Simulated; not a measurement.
# Ti2AlC (P6_3/mmc) in the unnamed code: band structure with HSE06

Aim: the band structure of Ti2AlC with HSE06.

Program: the unnamed code. These are calculated values, not measurements. Logs are shortened: lines on timing, memory, paths and dates and some standing lists are left out, and cuts for length are marked.

### 1 Starting point

It takes space group P6_3/mmc (No. 194, hexagonal). The conventional cell has a = 3.057 Å, b = 3.057 Å, c = 13.686 Å, α = 90.00°, β = 90.00°, γ = 120.00°. Ti (site symmetry 3m) is surrounded by 3 C at 2.11 Å. Al (site symmetry -6m2) has 6 Ti at 2.88 Å and 6 Al at 3.06 Å as nearest neighbours. C (site symmetry -3m) has 6 Ti at 2.11 Å as nearest neighbours.

The cell comes from a database or a generator and needn't be the stable form of this composition.

### 2 Band structure, HSE06

input reads:

```
crystal:
  lattice:
    - [3.0574483753, 0.0, 0.0]
    - [-1.5287241877, 2.6478279638, 0.0]
    - [0.0, 0.0, 13.68598019]
  atoms:
    - { symbol: Ti, position: [0.3333333333, 0.6666666667, 0.41598689] }
    - { symbol: Ti, position: [0.6666666667, 0.3333333333, 0.91598689] }
    - { symbol: Ti, position: [0.6666666667, 0.3333333333, 0.58401311] }
    - { symbol: Ti, position: [0.3333333333, 0.6666666667, 0.08401311] }
    - { symbol: Al, position: [0.6666666667, 0.3333333333, 0.25] }
    - { symbol: Al, position: [0.3333333333, 0.6666666667, 0.75] }
    - { symbol: C, position: [0.0, 0.0, 0.5] }
    - { symbol: C, position: [0.0, 0.0, 0.0] }
hamiltonian:
  xc: hse06
  pseudopotentials: { kind: paw }
kpoints:
  mp_grid: { grid: [8, 8, 2] }
  band_path:
    path:
      - [[0.0, 0.0, 0.0], [0.5, 0.0, 0.0], [0.3333333333, 0.3333333333, 0.0], [0.0, 0.0, 0.0], [0.0, 0.0, 0.5], [0.5, 0.0, 0.5], [0.3333333333, 0.3333333333, 0.5], [0.0, 0.0, 0.5]]
      - [[0.5, 0.0, 0.5], [0.5, 0.0, 0.0]]
      - [[0.3333333333, 0.3333333333, 0.0], [0.3333333333, 0.3333333333, 0.5]]
    npoints: 4
scf:
  occupations: { method: fermi_dirac, width: 0.05 }
  n_extra_bands: 20
output:
  forces: true
  stress: true
  eigenvalues: true
  fatbands: false
  write_density: true
  write_potential: true
  elf: true
  volumetric_format: npy
```

Potentials or basis: unnamed-code PAW.

Output:

```text
Warning: output.stress: scf.convergence.dr2_threshold = 1e-7 eV (the SCF's general default) is looser than the 8e-10 eV advised for a printed stress (1e-10 eV for each atom of the cell: 8). What an SCF threshold leaves in a stress goes as its square root, and in the free energy as the threshold itself, and one threshold admits the most on a small cell: of the crystals measured, under no hybrid functional and no lock of the moments, on runs that ended without the residual-converged pass, on stresses that held no estimate of that error, the worst erred by over 100 MPa in a component at 1e-7 eV an atom and by under 5 at 1e-10. Set scf.convergence.dr2_threshold to 8e-10 eV or tighter. The threshold is an SCF's pass mark: one that does not reach it within its budget of iterations ends unconverged, or closes short of it on a stop that the run arms, and scf.convergence.dr2_threshold's page says what that costs each kind of run
Warning: output.stress: scf.exx.energy_threshold = 1e-6 eV is looser than the 8e-8 eV advised for a stress under a hybrid functional (1e-8 eV for each atom of the cell: 8). Every SCF of the exchange loop can meet its threshold on dr2 while the loop round them stops early: no threshold on dr2 bounds what that leaves in the stress. Set scf.exx.energy_threshold to 8e-8 eV or tighter. The threshold is the loop's pass mark: a loop that does not reach it within its budget of cycles ends unconverged, and scf.exx.energy_threshold's page has the law
scf.n_extra_bands = 20 over 31 filled bands (N_el = 62.0): the run solves 51 bands
GPUs: using 1 of 1 available (devices: 1).
Engine: dft, x86_64-unknown-linux-gnu
Pseudopotentials: kind: paw
Pseudopotential: Ti, paw, valence charge 12, recommended cutoff 420 eV (normal), Ti.paw
Pseudopotential: Al, paw, valence charge 3, recommended cutoff 420 eV (normal), Al.paw
Pseudopotential: C, paw, valence charge 4, recommended cutoff 420 eV (normal), C.paw
Functional definition: HSE06
  parameter a = 0.25
  parameter omega = 0.11/bohr
  exchange = pbe_x - a*pbe_x_sr(omega) + a*exact_x_sr(omega)
  correlation = pbe_c
device memory: the entry about to start is reckoned to put 1.8 GiB on a device that reports 59.9 GiB free (of which the cap on the GPU budget leaves the run 18.0 GiB)
GPU FFT provider: cuFFT
GPU libraries: cuBLAS 13.8.2, cuFFT 12.4.0, cuSOLVER 12.3.4
Crystal: 8 atoms, lattice volume = 110.796 Å³
Basis set: ecut = 420 eV, 2157 PW (Γ), exchange–correlation on 48×48×192 points (8 copies of the dense FFT grid, shifted against one another)
Bands: 51, of which v1, the nominal top of the filled ones, is band 31 counted from 1 (30 counted from 0)
Symmetry: 24 space group operations
Space group: P63/mmc (ITA 194), of the structure as read, at distance tolerance 4.8e-5 Å
k-points: 20 of 128
Non-local potential: Ti, projectors of the file, l = 0: 3, l = 1: 2, l = 2: 3, l = 3: 1
Non-local potential: Al, projectors of the file, l = 0: 2, l = 1: 2, l = 2: 1
Non-local potential: C, projectors of the file, l = 0: 2, l = 1: 2, l = 2: 1
PAW form: soft (Blöchl's): semilocal exchange-correlation on the pseudo side does not see the compensation charge
PAW frozen core: Ti, regenerated for the run's functional, and the local potential with it (the file was generated under x = pbe(κ = 0.804, μ = 0.2195149727645171), c = pbe(β = 0.06672455060314922))
PAW frozen core: Al, regenerated for the run's functional, and the local potential with it (the file was generated under x = pbe(κ = 0.804, μ = 0.2195149727645171), c = pbe(β = 0.06672455060314922))
PAW frozen core: C, regenerated for the run's functional, and the local potential with it (the file was generated under x = pbe(κ = 0.804, μ = 0.2195149727645171), c = pbe(β = 0.06672455060314922))
PAW one-centre angular grid: Ti, 590 points (default); XC on 64 Gauss nodes
PAW one-centre angular grid: Al, 110 points (default); XC on 64 Gauss nodes
PAW one-centre angular grid: C, 110 points (default); XC on 64 Gauss nodes
Initial density: superposition of atomic densities (neutral atoms: chi_scale 0, normalization atom), corrected by the library's trained network
Initial wavefunctions: pseudopotential atomic-orbital guess
GPU buffer pool allocated for 55296 grid points (all kernels)
GPU transforms: local potential and band sums: pruned to the plane-wave sphere, on 24×24×96
Functional: x = pbe(κ = 0.804, μ = 0.2195149727645171), c = pbe(β = 0.06672455060314922), warm-up for x = pbe(κ = 0.804, μ = 0.2195149727645171) + 0.25 (exact − pbe) at short range (hse, ω = 0.20786987370883472 Å⁻¹), c = pbe(β = 0.06672455060314922); HSE06 as pw.x's `hse` composes it (authors' and Libxc's form: `xc: wpbeh`)
SCF iter   1: F=—  HF=-11581.257860 eV  |F-HF|=—  |Δ(HF+E_count)|=         —  Δρ=4.13e-3  dr2=1.86e-2  ethr=1.77e-3  ⟨swp⟩=5.5  Hψ=4152  notcnv=0
preconditioner: auto → Kerker (q_TF=auto, 2.477 Å⁻¹)  [metal: Δε(μ)=0.021 eV  Ē_g=7.178 eV  σ=0.050 eV  W_gap=0.10  n_scr=28 (ndim 8)  ℏωp=19.3 eV  f_vac=0.000  D(μ)=5.30/eV (n_scr^D=54)]
SCF iter   2: F=—  HF=-11581.255713 eV  |F-HF|=—  |Δ(HF+E_count)|=   2.15e-3  Δρ=2.27e-3  dr2=6.48e-3  ethr=3.00e-5  ⟨swp⟩=3.3  Hψ=1913  notcnv=0  defer=2
iter 3 solved again at ethr=2.00e-7 eV; its pass at ethr=1.05e-5 eV (dr2=1.24e-4 eV) is discarded
SCF iter   3: F=—  HF=-11581.254677 eV  |F-HF|=—  |Δ(HF+E_count)|=   1.04e-3  Δρ=3.01e-4  dr2=1.29e-4  ethr=2.00e-7  ⟨swp⟩=3.7  Hψ=4104  notcnv=0
SCF iter   4: F=—  HF=-11581.254669 eV  |F-HF|=—  |Δ(HF+E_count)|=   8.40e-6  Δρ=9.67e-5  dr2=1.67e-5  ethr=2.00e-7  ⟨swp⟩=2.2  Hψ=1652  notcnv=0
[... 40 lines left out ...]
SCF iter   5: F=—  HF=-11580.143509 eV  |F-HF|=—  |Δ(HF+E_count)|=   2.83e-7  Δρ=5.46e-6  dr2=4.40e-8  ethr=1.08e-11  ⟨swp⟩=5.5  Hψ=3518  notcnv=0
SCF iter   6: F=—  HF=-11580.143509 eV  |F-HF|=—  |Δ(HF+E_count)|=   1.16e-8  Δρ=1.14e-6  dr2=6.09e-9  ethr=1.08e-11  ⟨swp⟩=4.0  Hψ=2361  notcnv=0
SCF iter   7: F=—  HF=-11580.143509 eV  |F-HF|=—  |Δ(HF+E_count)|=   1.61e-8  Δρ=1.14e-6  dr2=1.56e-9  ethr=3.80e-12  ⟨swp⟩=5.8  Hψ=2177  notcnv=0  defer=6
SCF iter   8: F=-11580.143509 eV  HF=-11580.143509 eV  |F-HF|=1.02e-10  |Δ(HF+E_count)|=   1.29e-9  Δρ=4.64e-7  dr2=2.03e-10  ethr=1.87e-12  ⟨swp⟩=5.5  Hψ=1890  notcnv=0  defer=7
SCF 3 converged in 8 iterations: F = -11580.143509 eV  dr2 = 2.03e-10
  Residual-converged pass: ⟨swp⟩=3.0  Hψ=2113  notcnv=0  max |occ|·‖R‖ = 2.5e-7 eV (tolerance 2.7e-7 eV)  dr2=2.05e-10  dr2_onsite=2.42e-11  max |Δocc| = 6.6e-13
hybrid outer 2: dexx = +4.888e-6 eV, tail = 5.32e-8 eV, Δε = 2.18e-3 eV (about 4.41e-5 eV left of the loop's levels), ΔF = 2.26e-2 eV/Å (tail 3.63e-3)
GPU FFT provider: cuFFT
GPU libraries: cuBLAS 13.8.2, cuFFT 12.4.0, cuSOLVER 12.3.4
GPU buffer pool allocated for 55296 grid points (all kernels)
GPU transforms: local potential and band sums: pruned to the plane-wave sphere, on 24×24×96
Exchange kernel: α = 0.2500, screened, ω = 0.2079 Å⁻¹, Wigner–Seitz truncation, v(0) = 1046.8116 eV·Å³, q-mesh 8×8×2, nearest image of the exchange supercell L = 24.46 Å, pair-density grid 15×15×64, without the augmentation charges, whose exchange is taken in its separable form by FFT convolution over the k-point mesh (sized by the pseudopotential files, 18×18×96 at the most), smooth part of the exact exchange by density-matrix convolution in up to 5.93 GiB of GPU memory as planned if the GPU has room (build and FFT work areas not counted)
Frozen-core exchange: fock
SCF iter   1: F=—  HF=-11580.143509 eV  |F-HF|=—  |Δ(HF+E_count)|=         —  Δρ=2.51e-6  dr2=1.26e-8  ethr=4.29e-10  ⟨swp⟩=6.3  Hψ=2699  notcnv=0
SCF iter   2: F=—  HF=-11580.143509 eV  |F-HF|=—  |Δ(HF+E_count)|=   2.25e-9  Δρ=5.40e-7  dr2=9.29e-10  ethr=1.60e-11  ⟨swp⟩=2.8  Hψ=1728  notcnv=0
SCF iter   3: F=-11580.143509 eV  HF=-11580.143509 eV  |F-HF|=1.38e-10  |Δ(HF+E_count)|=   2.94e-9  Δρ=4.52e-7  dr2=2.30e-10  ethr=1.38e-12 (applied; sched 1.00e-12)  ⟨swp⟩=4.0  Hψ=2356  notcnv=0
SCF 4 converged in 3 iterations: F = -11580.143509 eV  dr2 = 2.30e-10
  Residual-converged pass: ⟨swp⟩=2.9  Hψ=1700  notcnv=0  max |occ|·‖R‖ = 2.7e-7 eV (tolerance 2.7e-7 eV)  dr2=2.30e-10  dr2_onsite=2.25e-11  max |Δocc| = 3.7e-13
hybrid outer 3: dexx = +3.459e-9 eV, tail = 5.32e-10 eV, Δε = 8.50e-5 eV (about 9.24e-6 eV left of the loop's levels), ΔF = 1.11e-4 eV/Å (tail 1.17e-4)
device memory: the entry about to start is reckoned to put 1.2 GiB on a device that reports 39.1 GiB free (of which the cap on the GPU budget leaves the run 18.0 GiB)
NSCF: frozen V_eff on 39 k-points, pencils in batches of 32, up to order 228
hybrid SCF converged: 3 outer / 18 inner (+8 warm-up), last move |dexx| = 3.46e-9 eV, tail = 5.32e-10 eV
Stability not checked: this state was not tested for a lower state beside it, because the functional holds exact exchange (a hybrid, or Hartree-Fock), whose exchange loop this test does not read (fock_operator; see scf.lower_state_search)
Free energy (F): -11580.143509 eV
Frozen-core exchange: fock
Harris-Foulkes:  -11580.143509 eV  (|F-HF|=1.38e-10)
Internal energy: -11580.108365 eV  (E = F + TS)
E sigma→0 (E₀):  -11580.125937 eV
Entropy (-TS):   -0.035144 eV (-4.393 meV/atom)
Fermi energy:    11.618415 eV
--- Per-component energies (eV) ---
  E_band       = -770.796741
  E_kinetic    = 1315.234288
  E_local      = -5474.723173  (includes V_loc(G=0)·N_el)
  E_nonlocal   = 87.514200
  E_hartree    = 2391.353204
  E_xc         = -462.680760
  E_vxc        = -539.622611  (∫ρ·V_xc dr)
  E_exx        = -182.518425  (= α·E_x^exact, valence–valence)
  E_paw        = -5240.994455  (= ΣΔE_a)
  E_vpaw       = -576.870497  (= ΣTr[D̂ρ^β])
  E_aug_tail   = 0.000545  (compensation charges beyond the density's cutoff)
  E_ewald      = -4012.481905
  E_core_change = -0.811885  (= ΣΔE_core)
  E_smearing   = -0.035144  (= −TS)
  E_closure    = -0.000000  (closes the sum)
  Σ components = -11580.143509   (vs F -11580.143509, Δ=1.82e-12)
--- Forces (eV/Å), atoms counted from 1 ---
  atom   1  Ti    -0.00000000     0.00000000     0.38636290
  atom   2  Ti     0.00000000    -0.00000000     0.38636290
  atom   3  Ti     0.00000000    -0.00000000    -0.38636290
  atom   4  Ti    -0.00000000     0.00000000    -0.38636290
  atom   5  Al     0.00000000    -0.00000000     0.00000000
  atom   6  Al    -0.00000000     0.00000000     0.00000000
  atom   7  C      0.00000000    -0.00000000     0.00000000
  atom   8  C      0.00000000     0.00000000     0.00000000
  max |Σ_I F_I| component: 5.55e-17 eV/Å
--- Stress (GPa, compression-positive) ---
       -2.436784      -0.000000       0.000000
       -0.000000      -2.436784       0.000000
        0.000000       0.000000      -2.603098
  P = ⅓ Tr σ = -2.4922 GPa (-24.922 kbar)
--- Band table (eV; the first three rows and the last of 20) ---
  k-point 0: bands = ["-49.8683", "-49.8683", "-49.7926", "-49.7926", "-24.7972", "-24.7948", "-24.3796", "-24.3765", "-24.2702", "-24.2702", "-24.2701", "-24.2701", "-24.2239", "-24.2239", "-24.2238", "-24.2238", "-1.4869", "-1.4066", "2.3968", "2.9608", "5.1530", "6.3434", "8.6345", "8.6988", "8.6988", "8.7035", "8.7035", "9.8914", "12.3209", "12.8281", "13.0044", "13.0044", "13.0264", "13.0264", "13.8592", "13.8592", "13.9144", "13.9144", "15.0358", "15.0358", "15.1057", "15.1057", "16.5051", "16.6871", "17.1641", "18.2219", "18.7804", "18.7804", "18.9348", "18.9348", "20.8885"]
  k-point 1: bands = ["-49.8683", "-49.8683", "-49.7926", "-49.7926", "-24.7960", "-24.7960", "-24.3781", "-24.3781", "-24.2701", "-24.2701", "-24.2701", "-24.2701", "-24.2238", "-24.2238", "-24.2238", "-24.2238", "-1.4477", "-1.4477", "2.6455", "2.6455", "5.7190", "5.7190", "8.7011", "8.7011", "8.7011", "8.7011", "9.2901", "9.2901", "12.6127", "12.6127", "13.0153", "13.0153", "13.0153", "13.0153", "13.8862", "13.8862", "13.8862", "13.8862", "15.0714", "15.0714", "15.0714", "15.0714", "16.5719", "16.5719", "17.6385", "17.6385", "18.8560", "18.8560", "18.8560", "18.8560", "21.7809"]
  k-point 2: bands = ["-49.8581", "-49.8581", "-49.7873", "-49.7873", "-24.7804", "-24.7777", "-24.4049", "-24.4025", "-24.3136", "-24.3127", "-24.2926", "-24.2925", "-24.2724", "-24.2723", "-24.2278", "-24.2278", "-1.2506", "-1.1857", "2.7620", "3.2286", "5.5446", "6.6482", "7.7684", "8.2491", "8.7332", "8.7378", "9.2999", "9.9179", "12.2352", "12.3871", "12.4024", "12.9467", "13.2308", "13.2658", "13.2866", "13.7636", "13.7911", "13.8615", "15.0634", "15.1191", "15.2043", "15.2067", "16.7447", "17.2327", "17.5945", "18.1965", "18.6615", "18.7901", "18.9723", "19.1148", "20.6772"]
  k-point 19: bands = ["-49.7769", "-49.7769", "-49.7662", "-49.7662", "-24.6843", "-24.6843", "-24.6621", "-24.6621", "-24.5710", "-24.5710", "-24.4537", "-24.4537", "-24.3670", "-24.3670", "-24.3642", "-24.3642", "0.2799", "0.2799", "6.4973", "6.4973", "7.2934", "7.2934", "8.0604", "8.0604", "8.5019", "8.5019", "9.3851", "9.3851", "10.3562", "10.3562", "10.7771", "10.7771", "12.2186", "12.2186", "13.8832", "13.8832", "14.6820", "14.6820", "15.2270", "15.2270", "15.3128", "15.3128", "16.0034", "16.0034", "17.0694", "17.0694", "17.4675", "17.4675", "17.8816", "17.8816", "18.2517"]
```

It took 3.7 min on 1 × NVIDIA H100 80GB HBM3 with 2 threads of AMD EPYC 7R13 (Zen 3), shared host; peak memory 3.7 GiB.

Results:

```
Free energy            : -11580.1435 eV
Pressure               : -2.5 GPa
Largest force          : 0.386 eV/Å
Band gap on the k mesh : none (metal or under the smearing width)
```

Forces in eV/Å, atoms in the order of the input:
```
Ti   0.000  0.000  0.386
Ti   0.000  0.000  0.386
Ti   0.000  0.000 -0.386
Ti   0.000  0.000 -0.386
Al   0.000  0.000  0.000
Al   0.000  0.000  0.000
C    0.000  0.000  0.000
C    0.000  0.000  0.000
```

Stress tensor (GPa, compression positive):
```
-2.44  0.00  0.00
 0.00 -2.44  0.00
 0.00  0.00 -2.60
```

Levels at the corners of the path, in eV from the Fermi level:
```
point  band 29  band 30  band 31  band 32  band 33  band 34  band 35  band 36
    Γ     0.70     1.21     1.39     1.39     1.41     1.41     2.24     2.24
    M    -1.63    -1.54    -1.16    -1.11     2.06     2.68     2.69     2.97
    K    -1.52    -1.38    -1.18    -1.18    -0.15     1.18     2.39     2.39
    Γ     0.70     1.21     1.39     1.39     1.41     1.41     2.24     2.24
    A     0.99     0.99     1.40     1.40     1.40     1.40     2.27     2.27
    L    -1.58    -1.58    -1.13    -1.13     2.37     2.37     2.82     2.82
    H    -1.58    -1.58    -1.13    -1.13     0.51     0.51     2.24     2.24
    A     0.99     0.99     1.40     1.40     1.40     1.40     2.27     2.27
    L    -1.58    -1.58    -1.13    -1.13     2.37     2.37     2.82     2.82
    M    -1.63    -1.54    -1.16    -1.11     2.06     2.68     2.69     2.97
    K    -1.52    -1.38    -1.18    -1.18    -0.15     1.18     2.39     2.39
    H    -1.58    -1.58    -1.13    -1.13     0.51     0.51     2.24     2.24
```

Caveat: the PAW data sets come from PBE, with cores solved anew for the run's functional, which leaves a small shift of forces and pressure; the thresholds are loose for stress.
